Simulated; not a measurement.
All numbers below come from an electronic-structure code, DFT, PBE, PAW with the program's default frozen-core files, scalar-relativistic.

Fixed geometries (conventional cell, sites, source; prototypes and MP cells may be hypothetical) and settings:

ThCo5: P6/mmm, a = 5.00 Å, b = 5.00 Å, c = 4.00 Å, α = 90.00°, β = 90.00°, γ = 120.00°; Th 1a (0.000 0.000 0.000), Co 3g (0.500 0.000 0.500), Co 2c (0.333 0.667 0.000); COD 1524305, reported; 8×8×9 k mesh, smearing 0.05 eV, cell moment 6.4 μB from parallel starts
ThMg2: Fd-3m, a = 8.57 Å, b = 8.57 Å, c = 8.57 Å, α = 90.00°, β = 90.00°, γ = 90.00°; Mg 16d (0.125 0.625 0.125), Th 8a (0.500 0.000 0.500); COD 2310956, reported; 6×6×6 k mesh, smearing 0.05 eV, no spin
ThB2Ru3: P6/mmm, a = 5.53 Å, b = 5.53 Å, c = 3.07 Å, α = 90.00°, β = 90.00°, γ = 120.00°; Th 1a (0.000 0.000 0.000), B 2c (0.333 0.667 0.000), Ru 3g (0.500 0.000 0.500); COD 4331431, reported; 6×6×9 k mesh, smearing 0.05 eV, no spin
ThOs2: Fd-3m, a = 7.71 Å, b = 7.71 Å, c = 7.71 Å, α = 90.00°, β = 90.00°, γ = 90.00°; Th 8a (0.500 0.000 0.500), Os 16d (0.125 0.625 0.125); COD 1523003, reported; 7×7×7 k mesh, smearing 0.03 eV, no spin
ThRu2: Fd-3m, a = 7.65 Å, b = 7.65 Å, c = 7.65 Å, α = 90.00°, β = 90.00°, γ = 90.00°; Th 8a (0.500 0.000 0.500), Ru 16d (0.125 0.625 0.125); COD 1537794, reported; 6×6×6 k mesh, smearing 0.05 eV, no spin

Semilocal functionals give too small gaps and can close them; gaps under 0.4 eV may also close off the mesh.

Spin–orbit coupling is left out, though it moves levels of the heavy atoms by tenths of an eV or more.

The table gives the Bader charge on Th.

```csv
compound,charge,gap
ThCo5 (P6/mmm),+1.53 e,none
ThMg2 (Fd-3m),?,none
ThB2Ru3 (P6/mmm),+1.54 e,none
ThOs2 (Fd-3m),+1.53 e,none
ThRu2 (Fd-3m),?,none
```

(1) What belongs in the row "ThMg2 (Fd-3m)", column "charge"?

(2) Give the missing entry: row "ThRu2 (Fd-3m)", column "charge".

Answers

(1) -0.23 e.

(2) +1.36 e.

Run times: 5 timed runs behind this (inputs of 6 atoms) took 20 to 87 s of wall time each (median 25 s), on 2 threads (processor not recorded). The program was a development build.
